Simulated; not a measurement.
# Pressure against volume: LuSb

```cif
data_structure
_symmetry_space_group_name_H-M 'Fm-3m'
_symmetry_Int_Tables_number 225
_cell_length_a 6.0787
_cell_length_b 6.0787
_cell_length_c 6.0787
_cell_angle_alpha 90.000
_cell_angle_beta 90.000
_cell_angle_gamma 90.000
_cell_volume 224.61
loop_
_atom_site_label
_atom_site_type_symbol
_atom_site_symmetry_multiplicity
_atom_site_Wyckoff_symbol
_atom_site_fract_x
_atom_site_fract_y
_atom_site_fract_z
_atom_site_occupancy
Lu1 Lu 4 a 0.00000 0.00000 0.00000 1
Sb1 Sb 4 b 0.50000 0.00000 0.00000 1
```

The runs use the primitive cell with vectors (0.000, 3.039, 3.039), (3.039, 0.000, 3.039), (3.039, 3.039, 0.000) Å, to which the k mesh refers.

Structure from Materials Project entry mp-516 (possibly hypothetical), not relaxed further.

Spin–orbit coupling is left out, though it moves levels of the heavy atoms by tenths of an eV or more.

Levels of theory: DFT, PBEsol, all-electron LAPW, scalar-relativistic; DFT, PBEsol, PAW with the program's default frozen-core files, scalar-relativistic.

For LAPW: a Γ-centred 12×12×12 k mesh, Fermi–Dirac smearing of 0.03 eV, basis error target 1 meV/atom, no spin polarisation. PAW takes a cutoff of 420 eV at this cell (files made with PBE, cores remade for this functional). The runs share mesh, smearing and spin set-up. Plane-wave (PAW) pressures include the program's estimate of the Pulay term.

The cell above is scaled evenly, with fractional coordinates and shape held.

Problem. Estimate the equilibrium volume and bulk modulus that full-potential LAPW gives for this fixed shape.

Solution. V0 = 26.97 Å³/atom, B0 = 68 GPa, B0′ = 3.9, from a third-order Birch–Murnaghan fit to these pressures:
| V/V(cell) | V (Å³/atom) | P, LAPW (GPa) | P, PAW (GPa) | free energy over the lowest listed, PAW (meV/atom) |
| --- | --- | --- | --- | --- |
| 0.9405 | 26.405 | 1.48 | 1.46 | 1.9 |
| 0.9700 | 27.234 | -0.65 | -0.67 | 0.0 |
| 1.0000 | 28.076 | -2.52 | -2.54 | 8.6 |
| 1.0300 | 28.918 | -4.12 | -4.14 | 26.2 |
| 1.0600 | 29.760 | -5.50 | -5.51 | 51.7 |

PAW's V0 lies -0.03 % from the all-electron value and its B0 0.1 %. Symmetry fixes shape and coordinates here, so this is the relaxed modulus.

Cost: 10 timed runs behind this (inputs of 2 atoms) needed 4.3 to 16 s of wall time each (median 12 s), on one thread (processor not recorded). Launch command: `dft run input.yaml --threads 1 --pin off --max-ram 2048MiB --backend cpu --events-out ev --progress --plain --runs-dir out`. The program was a development build.
